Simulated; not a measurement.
# NiPt: properties at the relaxed cell, part 2 of 2

The task, for NiPt: fit an equation of state.

DFT PBE, scalar-relativistic, plane waves, PAW.

### 5 The cell scaled to 1.06 of its volume

input.yaml

```yaml
crystal:
  lattice:
    - [2.7699808915, 0.0, 0.0]
    - [0.0, 2.7699808915, 0.0]
    - [0.0, 0.0, 3.7070403718]
  atoms:
    - { symbol: Ni, position: [0.5, 0.5, 0.5], spin: 0.84 }
    - { symbol: Pt, position: [0.0, 0.0, 0.0], spin: 0.39 }
basis:
  ecutwfc: 420
kpoints:
  mp_grid: { grid: [16, 16, 12] }
hamiltonian:
  xc: pbe
scf:
  occupations: { method: gaussian, width: 0.1 }
output:
  forces: true
  stress: true
  eigenvalues: true
  populations: true
magnetization:
  spin_polarized: true
relax:
  adjacent_minimum: "off"
  f_tol: 0.01
  max_steps: 30
  cell: { stress_tol: 0.1, fix: [volume] }
```

The run is started by

```
> dft run input.yaml --threads 1 --pin off --max-ram 2560MiB --backend cpu --events-out ev --progress --plain --runs-dir out
```

Log, shortened:

```text
Warning: RAYON_NUM_THREADS=1 ignored (pool sized by the plan → 1); use --threads N
[...]
Pseudopotentials: kind: paw
Pseudopotential: Ni, paw, valence charge 18, recommended cutoff 420 eV (normal), Ni.paw
Pseudopotential: Pt, paw, valence charge 18, recommended cutoff 420 eV (normal), Pt.paw
Functional definition: PBE
[...]
Crystal: 2 atoms, lattice volume = 28.443 Å³
Basis set: ecut = 420 eV, 553 PW (Γ), exchange–correlation on 40×40×50 points (8 copies of the dense FFT grid, shifted against one another)
Bands: 23, of which v1, the nominal top of the filled ones, is band 18 counted from 1 (17 counted from 0)
Symmetry: 16 space group operations
Space group: P4/mmm (ITA 123), of the structure as read, at distance tolerance 3.1e-5 Å
Magnetic group: BNS 123.339 (UNI 999), of the structure as read, at distance tolerance 3.1e-5 Å
k-points: 315 of 3072
[...]
Starting moments: Σ|m| = 1.23 μB on 2 of 2 sites
[...]
        0.000000     -10.952560       0.000000
       -0.000000       0.000000     -10.812280
  P = ⅓ Tr σ = -10.9058 GPa (-109.058 kbar)
--- Band table (eV; the first three rows and the last of 630) ---
[... band rows left out ...]
[...]
--- Relaxed structure (2 steps of the walk, 2 accepted, 1 SCFs on fresh bases) ---
  F+E_penalty+E_count = -18362.87402365 eV   max|allowed force component| = 3.747e-29 eV/Å   (the final SCF, on the basis selected at the relaxed cell)
  cell:  # Å, volume = 28.4434 Å³
    - [2.7671869884854843, 1.7476601009758945e-34, 9.830588067989407e-35]
    - [1.7476601009758945e-34, 2.7671869884854843, 1.7476601009758945e-34]
    - [1.315618709082062e-34, 2.3388777050347766e-34, 3.7145298113393097]
  atoms:
    - { symbol: Ni, position: [0.5000000000000001, 0.5000000000000001, 0.5000000000000001] }
    - { symbol: Pt, position: [-7.618274425905624e-35, 2.715962362176693e-37, 0.0] }
--- Löwdin populations: 2 sites ---
  site symbol       q [e]    m [muB]
     0     Ni     17.6154     0.7965
     1     Pt     18.0289     0.3856
  spilling = 0.009879 (of n_electrons = 36.000000)
```

It took 2.9 min on 1 thread of Arm Neoverse N1, shared host; peak memory 0.6 GiB.

The steps of the relaxation:

| step | E - E(step 1) (eV/cell) | largest force component (eV/Å) | pressure (GPa) | volume (Å³) |
| --- | --- | --- | --- | --- |
| 1 | 0.0000 | 0.0000 | -10.93 | 28.44 |
| 2 | -0.0001 | 0.0000 | -10.91 | 28.44 |
| 3 | -0.0001 | 0.0000 | -10.91 | 28.44 |

Step 1 is the start. Step 3 repeats the geometry before it on a plane-wave basis chosen anew for that cell, so its energy need not be comparable with the rows above.

|  | before | after | change |
| --- | --- | --- | --- |
| a (Å) | 2.770 | 2.767 | -0.1 % |
| b (Å) | 2.770 | 2.767 | -0.1 % |
| c (Å) | 3.707 | 3.715 | +0.2 % |
| volume (Å³/atom) | 14.22 | 14.22 | 0.0 % |
| shortest distance (Å) | 2.697 | 2.698 | 0.0 % |
| space group (0.01 Å) | P4/mmm | P4/mmm | same |

Forces and stress were held to the start's 16 operations: a distortion of lower symmetry was not tested.

By site:

```
atom  moment in the atom's sphere (μB)  Löwdin electrons
 Ni1                              0.82             17.62
 Pt2                              0.36             18.03
```

The Löwdin counts miss 0.36 of the 36 electrons, which the atomic orbitals do not span, so they are no charges.

### 6 The cell scaled to 0.91 of its volume

Edit input.yaml of step 5 so:

```diff
@@ -2,5 +2,5 @@
   lattice:
-    - [2.7699808915, 0.0, 0.0]
-    - [0.0, 2.7699808915, 0.0]
-    - [0.0, 0.0, 3.7070403718]
+    - [2.6419277799, 0.0, 0.0]
+    - [0.0, 2.6419277799, 0.0]
+    - [0.0, 0.0, 3.4984406132]
   atoms:
```

The run is started by

```
> dft run input.yaml --threads 1 --pin off --max-ram 2560MiB --backend cpu --events-out ev --progress --plain --runs-dir out
```

Log, shortened:

```text
Warning: RAYON_NUM_THREADS=1 ignored (pool sized by the plan → 1); use --threads N
[...]
[... 4 set-up lines as earlier in the session ...]
[...]
Crystal: 2 atoms, lattice volume = 24.418 Å³
Basis set: ecut = 420 eV, 503 PW (Γ), exchange–correlation on 36×36×48 points (8 copies of the dense FFT grid, shifted against one another)
Bands: 23, of which v1, the nominal top of the filled ones, is band 18 counted from 1 (17 counted from 0)
[... 1 set-up line as earlier in the session ...]
Space group: P4/mmm (ITA 123), of the structure as read, at distance tolerance 2.9e-5 Å
Magnetic group: BNS 123.339 (UNI 999), of the structure as read, at distance tolerance 2.9e-5 Å
k-points: 315 of 3072
[...]
Starting moments: Σ|m| = 1.23 μB on 2 of 2 sites
[...]
--- Stress (GPa, compression-positive) ---
       25.681733       0.000000       0.000000
        0.000000      25.681733       0.000000
        0.000000       0.000000      25.679159
  P = ⅓ Tr σ = 25.6809 GPa (256.809 kbar)
--- Band table (eV; the first three rows and the last of 630) ---
[... band rows left out ...]
[...]
--- Relaxed structure (3 steps of the walk, 3 accepted, 1 SCFs on fresh bases) ---
  F+E_penalty+E_count = -18362.75494361 eV   max|allowed force component| = 1.183e-29 eV/Å   (the final SCF, on the basis selected at the relaxed cell)
  cell:  # Å, volume = 24.4184 Å³
    - [2.6472460938378592, 4.384593201387378e-35, 0.0]
    - [4.384593201387378e-35, 2.6472460938378592, 0.0]
    - [0.0, 0.0, 3.4843980079448267]
  atoms:
    - { symbol: Ni, position: [0.49999999999999994, 0.49999999999999994, 0.49999999999999994] }
    - { symbol: Pt, position: [-3.107856789981598e-47, 1.4238019491864005e-37, 0.0] }
--- Löwdin populations: 2 sites ---
  site symbol       q [e]    m [muB]
     0     Ni     17.6578     0.5690
     1     Pt     17.9710     0.3192
  spilling = 0.010310 (of n_electrons = 36.000000)
```

Wall time 3.1 min (1 thread of Arm Neoverse N1, shared host); peak memory 0.57 GiB.

Relaxation path:

| step | E - E(step 1) (eV/cell) | largest force component (eV/Å) | pressure (GPa) | volume (Å³) |
| --- | --- | --- | --- | --- |
| 1 | 0.0000 | 0.0000 | 25.82 | 24.42 |
| 2 | -0.0002 | 0.0000 | 25.74 | 24.42 |
| 3 | -0.0003 | 0.0000 | 25.68 | 24.42 |
| 4 | -0.0003 | 0.0000 | 25.68 | 24.42 |

Step 1 is the start. Step 4 repeats the geometry before it on a plane-wave basis chosen anew for that cell, so its energy need not be comparable with the rows above.

|  | before | after | change |
| --- | --- | --- | --- |
| a (Å) | 2.642 | 2.647 | +0.2 % |
| b (Å) | 2.642 | 2.647 | +0.2 % |
| c (Å) | 3.498 | 3.484 | -0.4 % |
| volume (Å³/atom) | 12.21 | 12.21 | 0.0 % |
| shortest distance (Å) | 2.559 | 2.557 | -0.1 % |
| space group (0.01 Å) | P4/mmm | P4/mmm | same |

The run keeps the 16 symmetry operations of the start, so it could not have lowered the symmetry.

By site:

```
atom  moment in the atom's sphere (μB)  Löwdin electrons
 Ni1                              0.59             17.66
 Pt2                              0.30             17.97
```

The Löwdin counts miss 0.37 of the 36 electrons, which the atomic orbitals do not span, so they are no charges.

### 7 Point at V/V0 = 1.10

Edit input.yaml of step 6 so:

```diff
@@ -2,5 +2,5 @@
   lattice:
-    - [2.6419277799, 0.0, 0.0]
-    - [0.0, 2.6419277799, 0.0]
-    - [0.0, 0.0, 3.4984406132]
+    - [2.8015654974, 0.0, 0.0]
+    - [0.0, 2.8015654974, 0.0]
+    - [0.0, 0.0, 3.7606777575]
   atoms:
```

The run is started by

```
> dft run input.yaml --threads 1 --pin off --max-ram 2560MiB --backend cpu --events-out ev --progress --plain --runs-dir out
```

Log, shortened:

```text
[...]
relax step   4: F+E_penalty+E_count = -18362.78263572 eV  Δ(F+E_penalty+E_count) = +2.804e-6 eV  max|allowed force component| = 4.635e-30 eV/Å  Δτ_max = 0.0000 Å  P = -16.166 GPa  Ω = 29.517 Å³  fix = [volume]  reactions: volume -16.166 GPa  stress off target by 2.65e-3 GPa on what of the [...]
SCF converged after 7 iterations
Magnetization: 1.1735 μB (18.5867 up, 17.4133 down)
Absolute magnetization: 1.2932 μB (∫|ρ↑−ρ↓|, with the PAW one-centre terms)
Spin contamination: 0.0176 ħ² per cell (⟨S²⟩ above its minimum at these occupations)
Per-site moments (μB) at R_I (Å): [(0.8578206047920333, 1.127561636013382), (0.3657784598355512, 1.127561636013382)]
Free energy (F): -18362.782636 eV
[...]
E sigma→0 (E₀):  -18362.774231 eV
Entropy (-TS):   -0.016809 eV (-8.405 meV/atom)
Fermi energy:    17.955579 eV
[...]
        0.000000     -16.164731      -0.000000
        0.000000      -0.000000     -16.168704
  P = ⅓ Tr σ = -16.1661 GPa (-161.661 kbar)
--- Band table (eV; the first three rows and the last of 630) ---
[... band rows left out ...]
[...]
--- Relaxed structure (3 steps of the walk, 3 accepted, 1 SCFs on fresh bases) ---
  F+E_penalty+E_count = -18362.78263572 eV   max|allowed force component| = 4.635e-30 eV/Å   (the final SCF, on the basis selected at the relaxed cell)
  cell:  # Å, volume = 29.5167 Å³
    - [2.7963432810562594, 1.1348332760231197e-33, -2.793435756364602e-33]
    - [1.1348332760231197e-33, 2.7963432810562594, 8.729486738639382e-34]
    - [-3.749764810322992e-33, 1.1718015032259348e-33, 3.774737126480308]
  atoms:
    - { symbol: Ni, position: [0.5, 0.5, 0.5] }
    - { symbol: Pt, position: [-1.8045503875223736e-34, -3.4372388333229537e-35, -1.280307745405757e-35] }
--- Löwdin populations: 2 sites ---
  site symbol       q [e]    m [muB]
     0     Ni     17.6083     0.8308
     1     Pt     18.0415     0.3867
  spilling = 0.009729 (of n_electrons = 36.000000)
```

Wall time 3.7 min (1 thread of Arm Neoverse N1, shared host); peak memory 0.61 GiB.

### 8 Volume × 0.88

Edit input.yaml of step 7 so:

```diff
@@ -2,5 +2,5 @@
   lattice:
-    - [2.8015654974, 0.0, 0.0]
-    - [0.0, 2.8015654974, 0.0]
-    - [0.0, 0.0, 3.7606777575]
+    - [2.6178298136, 0.0, 0.0]
+    - [0.0, 2.6178298136, 0.0]
+    - [0.0, 0.0, 3.4456792698]
   atoms:
```

The run is started by

```
> dft run input.yaml --threads 1 --pin off --max-ram 2560MiB --backend cpu --events-out ev --progress --plain --runs-dir out
```

Log, shortened:

```text
[...]
relax step   4: F+E_penalty+E_count = -18362.59845480 eV  Δ(F+E_penalty+E_count) = -7.598e-6 eV  max|allowed force component| = 7.100e-30 eV/Å  Δτ_max = 0.0000 Å  P = +36.981 GPa  Ω = 23.613 Å³  fix = [volume]  reactions: volume +36.981 GPa  stress off target by 9.63e-3 GPa on what of the [...]
SCF converged after 9 iterations
Magnetization: 0.4827 μB (18.2414 up, 17.7586 down)
Absolute magnetization: 0.5213 μB (∫|ρ↑−ρ↓|, with the PAW one-centre terms)
Spin contamination: 0.0029 ħ² per cell (⟨S²⟩ above its minimum at these occupations)
Per-site moments (μB) at R_I (Å): [(0.32677248624145794, 1.0416828087323533), (0.17025878277727793, 1.0416828087323533)]
Free energy (F): -18362.598455 eV
[...]
E sigma→0 (E₀):  -18362.590868 eV
Entropy (-TS):   -0.015174 eV (-7.587 meV/atom)
Fermi energy:    23.917673 eV
[...]
--- Stress (GPa, compression-positive) ---
       36.986071       0.000000       0.000000
        0.000000      36.986071       0.000000
        0.000000       0.000000      36.971626
  P = ⅓ Tr σ = 36.9813 GPa (369.813 kbar)
--- Band table (eV; the first three rows and the last of 630) ---
[... band rows left out ...]
[...]
--- Relaxed structure (3 steps of the walk, 3 accepted, 1 SCFs on fresh bases) ---
  F+E_penalty+E_count = -18362.59845480 eV   max|allowed force component| = 7.100e-30 eV/Å   (the final SCF, on the basis selected at the relaxed cell)
  cell:  # Å, volume = 23.6134 Å³
    - [2.6272268742733846, 4.3934195755727437e-35, 0.0]
    - [4.3934195755727437e-35, 2.6272268742733846, 0.0]
    - [0.0, 0.0, 3.421074352394875]
  atoms:
    - { symbol: Ni, position: [0.5, 0.5, 0.5] }
    - { symbol: Pt, position: [-5.35290131178456e-46, -2.8738170091037733e-37, 0.0] }
--- Löwdin populations: 2 sites ---
  site symbol       q [e]    m [muB]
     0     Ni     17.6774     0.3140
     1     Pt     17.9486     0.1839
  spilling = 0.010389 (of n_electrons = 36.000000)
```

It took 3.5 min on 1 thread of Arm Neoverse N1, shared host; peak memory 0.56 GiB.

### 9 Equation of state

```
volume (Å³/atom)  energy above the lowest point (meV/atom)  pressure (GPa)  gap on the mesh (eV)  largest moment (μB)
          11.807                                     167.0           36.98                  0.00                 0.33
          12.209                                      88.8           25.68                  0.00                 0.59
          12.612                                      36.9           15.67                  0.00                 0.68
          13.014                                       8.6            7.13                  0.00                 0.73
          13.417                                       0.0           -0.01                  0.00                 0.76
          13.819                                       7.9           -5.97                  0.00                 0.80
          14.222                                      29.4          -10.91                  0.00                 0.82
          14.758                                      75.3          -16.17                  0.00                 0.86
```

### 10 What came out

This closing draws on all 2 parts.

| quantity | value |
| --- | --- |
| equilibrium volume of the fit | 13.42 Å³/atom |
| bulk modulus | 217 GPa |
| its pressure derivative | 4.7 |

**Reading.** The fit puts the minimum at 13.42 Å³/atom with B = 217 GPa and B' = 4.7. Compression weakens the moments, from 0.9 to 0.3 μB, as the bands widen. The runs treat Pt without spin-orbit coupling.
